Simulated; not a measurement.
## Polymorphs and borrowed structures of PbSe

PbSe was placed in 9 structures, taken from a database of computed structures, borrowed from other compounds or built from prototypes, and relaxed with PBEsol and then r2SCAN+rVV10 in a PAW code, symmetry kept. Energies are static, from a final single point; gaps are the least over its mesh and special points. Computed values for non-magnetic cells; some structures come from databases, others from prototypes and may be hypothetical.

```json
{"start": "HgF type (No. 139)", "ends in": "I4/mmm", "volume (Å³/atom)": "30.89", "energy, r2SCAN+rVV10 (meV/atom)": "94", "gap, r2SCAN+rVV10 (eV)": "0.72", "shaken (PBEsol)": "falls 95 meV"}
{"start": "CdTe type (No. 36)", "ends in": "Fm-3m", "volume (Å³/atom)": "28.95", "energy, r2SCAN+rVV10 (meV/atom)": "0", "gap, r2SCAN+rVV10 (eV)": "0.57", "shaken (PBEsol)": "falls 122 meV"}
{"start": "rocksalt", "ends in": "Fm-3m", "volume (Å³/atom)": "28.94", "energy, r2SCAN+rVV10 (meV/atom)": "0", "gap, r2SCAN+rVV10 (eV)": "0.56", "shaken (PBEsol)": "returns (8 atoms)"}
{"start": "database cell Cmcm (4 atoms)", "ends in": "Cmcm", "volume (Å³/atom)": "28.42", "energy, r2SCAN+rVV10 (meV/atom)": "34", "gap, r2SCAN+rVV10 (eV)": "1.30", "shaken (PBEsol)": "falls 34 meV"}
{"start": "BN type (No. 160)", "ends in": "R3m", "volume (Å³/atom)": "36.69", "energy, r2SCAN+rVV10 (meV/atom)": "238", "gap, r2SCAN+rVV10 (eV)": "0.88", "shaken (PBEsol)": "falls 113 meV"}
{"start": "CsCl type", "ends in": "Pm-3m", "volume (Å³/atom)": "26.19", "energy, r2SCAN+rVV10 (meV/atom)": "238", "gap, r2SCAN+rVV10 (eV)": "metal", "shaken (PBEsol)": "falls 178 meV"}
{"start": "zincblende", "ends in": "F-43m", "volume (Å³/atom)": "39.41", "energy, r2SCAN+rVV10 (meV/atom)": "307", "gap, r2SCAN+rVV10 (eV)": "0.68", "shaken (PBEsol)": "falls 210 meV"}
{"start": "CsCl type (No. 221)", "ends in": "Pm-3m", "volume (Å³/atom)": "26.19", "energy, r2SCAN+rVV10 (meV/atom)": "238", "gap, r2SCAN+rVV10 (eV)": "metal", "shaken (PBEsol)": "falls 178 meV"}
{"start": "database cell Fm-3m (2 atoms)", "ends in": "Fm-3m", "volume (Å³/atom)": "28.93", "energy, r2SCAN+rVV10 (meV/atom)": "0", "gap, r2SCAN+rVV10 (eV)": "0.56", "shaken (PBEsol)": "returns (8 atoms)"}
```
Energies count from the lowest cell; the last column tells what a randomly displaced small cell does when relaxed without symmetry, which tests only the distortions that fit it.

Of the symmetric cells the lowest is the one started from rocksalt, which ends in Fm-3m (No. 225), 34 meV an atom below the next (database cell Cmcm (4 atoms)). With PBEsol some shaken cells land within 15 meV an atom of the lowest symmetric one. Other structures, not tried here, could lie lower.

The start from database cell Fm-3m (2 atoms), CdTe type (No. 36) relaxes into the same structure as rocksalt. The start from CsCl type (No. 221) relaxes into the same structure as CsCl type. The falls are PBEsol's, in meV an atom on the shaken cell's own mesh; a cell that falls isn't a minimum, and its place in the table may change once it distorts.

The cells in order of energy (the first three):
- rocksalt: Fm-3m, 28.94 Å³ an atom. Pb is surrounded by 6 Se at 3.07 Å; Se is surrounded by 6 Pb at 3.07 Å.
- database cell Cmcm (4 atoms): Cmcm, 28.42 Å³ an atom. Pb has 5 Se at 2.81–3.08 Å; Se has 5 Pb at 2.81–3.08 Å.
- HgF type (No. 139): I4/mmm, 30.89 Å³ an atom. Pb is surrounded by 5 Se at 2.79–3.07 Å; Se is surrounded by 5 Pb at 2.79–3.07 Å.

The lowest symmetric cell:
```yaml
crystal:
  lattice:
    - [0.00000, 3.07005, 3.07005]
    - [3.07005, 0.00000, 3.07005]
    - [3.07005, 3.07005, 0.00000]
  atoms:
    - { symbol: Pb, position: [0.00000, 0.00000, 0.00000] }
    - { symbol: Se, position: [0.50000, 0.50000, 0.50000] }
```

Spin-orbit coupling is left out; in compounds of Pb, Bi, Tl or Hg it can lower a gap by up to about 1 eV, split its edges or invert the bands.

Wall-clock times: r2SCAN+rVV10 single point (9 runs, 2 to 4 atoms), 2.1 to 38 s each; r2SCAN+rVV10 relaxation (9 runs, 2 to 4 atoms), 5.6 s to 8.5 min each; PBEsol relaxation (18 runs, 2 to 8 atoms), 1.5 s to 15 min each. They ran on 2 threads of various AMD EPYC, Arm Neoverse and Intel Xeon processors. Launch command: `dft run input.yaml --threads 2 --pin off --max-ram 2211MiB --backend cpu --events-out ev --progress --plain --runs-dir out`. This isn't a like-for-like benchmark. The hosts were shared, and the program was a development build.
